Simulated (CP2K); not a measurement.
Crystal: TiRu.

```xyz
2
Lattice="3.0670 0.0000 0.0000 0.0000 3.0670 0.0000 0.0000 0.0000 3.0670" Properties=species:S:1:pos:R:3 pbc="T T T"
Ru    0.0000    0.0000    0.0000
Ti    1.5335    1.5335    1.5335
```

Base run:

| Property | Result |
| --- | --- |
| Program | CP2K 2026.2 |
| Functional | revPBE |
| Potentials or basis | POTENTIAL_UZH Ru GTH-PBE-q16, Ti GTH-PBE-q12; TZVP-MOLOPT-PBE-GTH basis |
| Density cutoff | 9184 eV |
| k mesh | 9 × 9 × 9 |
| Occupations | fermi-dirac, width 0.05 eV |
| Spin | no spin polarisation |

Its results: band gap on the k mesh none (metal or under the smearing width); pressure 7.1 GPa.

**Question.** After a change of settings the same cell gave: band gap on the k mesh none (metal or under the smearing width); pressure 0.5 GPa. Which change was it?
A. functional from revPBE to MS2
B. functional from revPBE to PW91
C. functional from revPBE to HLE16
D. functional from revPBE to LDA

**Answer.** A.

Caveats: the potentials were made for another functional, which shifts forces and pressure; the basis of atomic orbitals isn't converged, which shifts pressures, moduli and gaps.

Runs at the PBE level aren't shown here.

Timing: 6 timed runs behind this (inputs of 2 atoms) took 63 s to 2.8 min of wall time each (median 67 s), on one thread of AMD EPYC 9R45 (Zen 5). Of these: revPBE single point, 63 s; LDA band structure, 64 s; HLE16 single point, 70 s; MS2 band structure, 2.8 min. The times give a sense of scale, and aren't a controlled comparison. The hosts were shared, so the times are rough.
